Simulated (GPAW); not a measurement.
# V (P6_3/mmc) in GPAW: notebook, part 2 of 2

GPAW 26.7.0. The steps go on from the part before.

## (4) Band structure, PBEsol+U, collinear spin, ferromagnetic start

The input, run.py:

```python
from ase import Atoms
from ase.dft.bandgap import bandgap
from ase.io import write
from ase.units import GPa
from gpaw import GPAW, PW, setup_paths

setup_paths.insert(0, '.')

atoms = Atoms(['V', 'V'],
              cell=[[2.6042941027, 0.0, 0.0],
                    [-1.3021470513, 2.2553848518, 0.0],
                    [0.0, 0.0, 4.723336]],
              scaled_positions=[[0.3333333333, 0.6666666667, 0.25],
                                [0.6666666667, 0.3333333333, 0.75]],
              pbc=True)
atoms.set_initial_magnetic_moments([2.0, 2.0])

calc = GPAW(mode=PW(600),
            xc='PBEsol',
            kpts={'size': (9, 9, 4), 'gamma': True},
            occupations={'name': 'fermi-dirac', 'width': 0.05},
            setups={'V': ':d,8.0'},
            nbands=26,
            convergence={'density': 1e-05, 'energy': 1e-05},
            maxiter=150,
            txt='gpaw.txt')
atoms.calc = calc
energy = atoms.get_potential_energy()
forces = atoms.get_forces()
stress = atoms.get_stress()
calc.write('gs.gpw')
write('result.traj', atoms)
print(f'Energy: {energy:.6f} eV')
print('Forces (eV/A):')
print(forces.round(4))
print('Stress (GPa):', (stress / GPa).round(3))
print('Moments:', calc.get_magnetic_moments().round(3))
print('Fermi level:', round(calc.get_fermi_level(), 4), 'eV')
print(f'Gap: {bandgap(calc)[0]:.4f} eV, direct: {bandgap(calc, direct=True)[0]:.4f} eV')

path = atoms.cell.bandpath('GMKGALHA,LM,KH', npoints=80, eps=1e-4)
bs_calc = calc.fixed_density(kpts=path, symmetry='off', nbands=37,
                             convergence={'bands': 'CBM+6.0', 'eigenstates': 1e-6}, txt='bands.txt')
bs = bs_calc.band_structure()
bs.write('bs.json')
print(f'Gap on the path: {bandgap(bs_calc)[0]:.4f} eV')
```

Potentials or basis: PAW data sets generated in the run's folder for this functional, pw.

On the command line:

```bash
> gpaw-setup -f PBEsol V
> OMP_NUM_THREADS=1 python run.py
```

gpaw.txt:

```text
__  _  _
 | _ |_)|_||  |
 |__||  | ||/\| - 26.7.0

Input parameters:
  mode=PW(ecut=600.0),
  convergence={'density': 1e-05, 'energy': 1e-05},
  kpts=MonkhorstPack(size=(9, 9, 4), gamma=True),
  maxiter=150,
  nbands=26,
  occupations=Occupations(name='fermi-dirac', width=0.05),
  setups={'V': ':d,8.0'},
  xc=XC(name='PBEsol')

Diagonalizing LCAO Hamiltonian
Converting LCAO to pw mode

          V

        V

Atoms  # Å, Bohr magnetons
|   | symbol |         x |        y |        z |    initial magnetic moments |
|---|--------|-----------|----------|----------|-----------------------------|
| 0 |      V | -0.000000 | 1.503590 | 1.180834 | ( 0.0000,  0.0000,  2.0000) |
| 1 |      V |  1.302147 | 0.751795 | 3.542502 | ( 0.0000,  0.0000,  2.0000) |

Unit cell  # Å
| periodic |         x |        y |        z |  lengths |     angles |
|----------|-----------|----------|----------|----------|------------|
|      yes |  2.604294 | 0.000000 | 0.000000 | 2.604294 |  90.000000 |
|      yes | -1.302147 | 2.255385 | 0.000000 | 2.604294 |  90.000000 |
|      yes |  0.000000 | 0.000000 | 4.723336 | 4.723336 | 120.000000 |

Number of symmetries: 12
Symmetry operations  # r_c * U_cc + t_c -> r_c
|    | kind |            matrix            |
|----|------|------------------------------|
|  0 |  σ   |  1, 1, 0,  0,-1, 0,  0, 0, 1 |
|  1 |  S6  |  1, 1, 0, -1, 0, 0,  0, 0,-1 |
|  2 |  E   |  1, 0, 0,  0, 1, 0,  0, 0, 1 |
|  3 |  C2  |  1, 0, 0, -1,-1, 0,  0, 0,-1 |
[... 152 lines left out ...]
  External:          0.000000
  Xc:              -23.931004
  Entropy:          -0.004284
  Spinorbit:         0.000000
  ----------------------------
  Free energy:      -6.120686
  Extrapolated:     -6.118544

dipole moment: (0.000000, 0.000000, 0.000000)  # |e|*Ang

Total magnetic moment: (0.000000, 0.000000, 5.627903)

Local magnetic moments
|        x |        y |        z |
|----------|----------|----------|
| 0.000000 | 0.000000 | 2.555476 |  # V    0
| 0.000000 | 0.000000 | 2.555476 |  # V    1

Fermi level: 11.268
Eigenvalues  # (at kpt = [0.000, 0.000, 0.000])
| band index |      eig [eV] | occ [0-1] |      eig [eV] | occ [0-1] |
|------------|---------------|-----------|---------------|-----------|
|          0 |       -53.893 |     1.000 |       -51.349 |     1.000 |
|        ... |               |           |               |           |
|          6 |       -27.231 |     1.000 |       -24.428 |     1.000 |
|          7 |       -27.231 |     1.000 |       -24.428 |     1.000 |
|          8 |         2.096 |     1.000 |         3.187 |     1.000 |
|          9 |         2.823 |     1.000 |         9.315 |     1.000 |
|         10 |         4.437 |     1.000 |         9.372 |     1.000 |
|         11 |         5.518 |     1.000 |        14.766 |     0.000 |
|         12 |         5.518 |     1.000 |        16.347 |     0.000 |
|         13 |         5.771 |     1.000 |        16.347 |     0.000 |
|         14 |         5.772 |     1.000 |        16.589 |     0.000 |
|         15 |         8.793 |     1.000 |        16.589 |     0.000 |
|         16 |        14.880 |     0.000 |        16.906 |     0.000 |
|         17 |        14.880 |     0.000 |        16.906 |     0.000 |
|         18 |        14.985 |     0.000 |        17.967 |     0.000 |
|         19 |        16.181 |     0.000 |        17.967 |     0.000 |
|         20 |        16.181 |     0.000 |        22.394 |     0.000 |
|        ... |               |           |               |           |
|         25 |        32.851 |     0.000 |        34.861 |     0.000 |

No gap
No difference between direct/indirect transitions

Forces  # eV/Ang
|        x |        y |        z |
|----------|----------|----------|
| -0.00000 | -0.00000 | -0.00021 |  # V    0
|  0.00000 |  0.00000 |  0.00021 |  # V    1

Stress tensor  # eV/Ang^3
|         x |         y |         z |
|-----------|-----------|-----------|
| -0.499227 |  0.000000 |  0.000000 |
|  0.000000 | -0.499227 |  0.000000 |
|  0.000000 |  0.000000 | -0.404976 |

# Writing to gs.gpw (mode='')
```

What came out:

```
Free energy             : -6.1207 eV
Pressure                : 75.0 GPa
Band gap along the path : none (metal or under the smearing width)
Net moment              : 5.63 μB per cell
Site moments            : V +2.56 μB
```

Levels at the corners of the path, in eV from the Fermi level:
Spin up:
| point | band 12 | band 13 | band 14 | band 15 | band 16 | band 17 | band 18 | band 19 | band 20 | band 21 |
| --- | --- | --- | --- | --- | --- | --- | --- | --- | --- | --- |
| Γ | -5.75 | -5.75 | -5.50 | -5.50 | -2.47 | 3.61 | 3.61 | 3.72 | 4.91 | 4.91 |
| M | -4.57 | -2.71 | -2.61 | -2.50 | 0.00 | 0.04 | 2.03 | 2.27 | 5.06 | 7.84 |
| K | -4.99 | -3.98 | -3.98 | -1.68 | 0.15 | 0.15 | 3.65 | 4.09 | 4.58 | 4.58 |
| Γ | -5.75 | -5.75 | -5.50 | -5.50 | -2.47 | 3.61 | 3.61 | 3.72 | 4.91 | 4.91 |
| A | -6.11 | -5.64 | -5.64 | -5.64 | -5.64 | 4.29 | 4.29 | 4.29 | 4.29 | 9.48 |
| L | -5.48 | -2.66 | -2.66 | -1.24 | -1.24 | 1.31 | 1.31 | 3.26 | 3.26 | 7.83 |
| H | -5.72 | -5.34 | -5.34 | 0.18 | 0.18 | 0.87 | 0.87 | 4.63 | 4.63 | 7.52 |
| A | -6.11 | -5.64 | -5.64 | -5.64 | -5.64 | 4.29 | 4.29 | 4.29 | 4.29 | 9.48 |
| L | -5.48 | -2.66 | -2.66 | -1.24 | -1.24 | 1.31 | 1.31 | 3.26 | 3.26 | 7.83 |
| M | -4.57 | -2.71 | -2.61 | -2.50 | 0.00 | 0.04 | 2.03 | 2.27 | 5.06 | 7.84 |
| K | -4.99 | -3.98 | -3.98 | -1.68 | 0.15 | 0.15 | 3.65 | 4.09 | 4.58 | 4.58 |
| H | -5.72 | -5.34 | -5.34 | 0.18 | 0.18 | 0.87 | 0.87 | 4.63 | 4.63 | 7.52 |
Spin down:
```csv
point,band 6,band 7,band 8,band 9,band 10,band 11,band 12,band 13,band 14,band 15
Γ,-35.76,-35.70,-35.70,-8.08,-1.95,-1.90,3.50,5.08,5.08,5.32
M,-36.63,-36.01,-35.88,-1.68,-1.50,-1.17,0.80,1.23,3.57,3.65
K,-36.39,-36.39,-36.29,-0.67,-0.35,0.09,0.09,1.45,1.45,4.24
Γ,-35.76,-35.70,-35.70,-8.08,-1.95,-1.90,3.50,5.08,5.08,5.32
A,-35.73,-35.73,-35.73,-6.17,-6.17,1.74,1.74,4.87,4.87,4.87
L,-36.64,-35.95,-35.95,-2.07,-2.07,0.48,0.48,2.29,2.29,4.87
H,-36.39,-36.36,-36.36,-0.42,-0.42,0.20,0.20,1.17,1.17,4.62
A,-35.73,-35.73,-35.73,-6.17,-6.17,1.74,1.74,4.87,4.87,4.87
L,-36.64,-35.95,-35.95,-2.07,-2.07,0.48,0.48,2.29,2.29,4.87
M,-36.63,-36.01,-35.88,-1.68,-1.50,-1.17,0.80,1.23,3.57,3.65
K,-36.39,-36.39,-36.29,-0.67,-0.35,0.09,0.09,1.45,1.45,4.24
H,-36.39,-36.36,-36.36,-0.42,-0.42,0.20,0.20,1.17,1.17,4.62
```

Caveat: the pressure on the cell as given is tens of GPa; the U is typed as a test and isn't derived for this compound.

## (5) Summary

| U | pressure (GPa) | moment (μB) |
| --- | --- | --- |
| V d U = 4 eV | 12.7 | 2.31 |
| V d U = 6 eV | 44.5 | 5.98 |
| V d U = 8 eV | 75.0 | 5.63 |

Alike in all rows: task band structure; level PBEsol+U; potentials or basis PAW data sets generated in the run's folder for this functional, pw; spin collinear, ferromagnetic start; cell as given; k mesh 9 × 9 × 4; cutoff (eV) 600; smearing fermi-dirac 0.05 eV.

Caveats: the U is typed as a test and isn't derived for this compound; the pressure on the cell as given is tens of GPa (some runs).

Absolute energies hang on the potentials; compare differences alone.
